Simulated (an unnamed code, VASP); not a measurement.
## TaS in VASP and in the unnamed code

```xyz
2
Lattice="3.3026 0.0000 0.0000 -1.6513 2.8602 0.0000 0.0000 0.0000 3.3548" Properties=species:S:1:pos:R:3 pbc="T T T"
Ta    1.6513    0.9534    0.0000
S     0.0000    0.0000    1.6774
```

Change from the starting cell: volume scaled by 1.02.

Alike in both runs: task single point; functional PBE; k mesh 9 × 9 × 8; occupations fermi-dirac, width 0.05 eV; no spin polarisation.

|  | VASP | unnamed code |
| --- | --- | --- |
| version | VASP 6.6.1 | unnamed code |
| potentials or method | VASP PAW PBE potentials, release 64 (Ta_pv, S) | unnamed-code PAW |
| plane-wave cutoff (eV) | 520 | 420 |
| valence electrons in the cell | 17 | 19 |

VASP gave:

```
gap on the k mesh at the Fermi level (eV)       : none
pressure (GPa)                                  : -3.9
largest component of the traceless stress (GPa) : 0.19
```

Problem. What did the unnamed code give for the same quantities?

Solution. gap on the k mesh at the Fermi level (eV): none; pressure (GPa): -4.1; largest component of the traceless stress (GPa): 0.11.

A gap of «none» marks a metal or a gap that the smearing closes. The two sets of potentials don't hold the same shells in valence.

The runs have no spin-orbit coupling, so splittings on Ta are missing.

Run times:

- unnamed code: 1.4 s of wall time on 2 threads of an Arm Neoverse V1, started by `dft run input.yaml --threads 2 --pin off --max-ram 5120MiB --backend cpu --events-out ev --progress --plain --runs-dir out`.

Each time is that of a single run on a shared host, so it is rough. A run may also have computed things that aren't shown. The unnamed code was a development build.
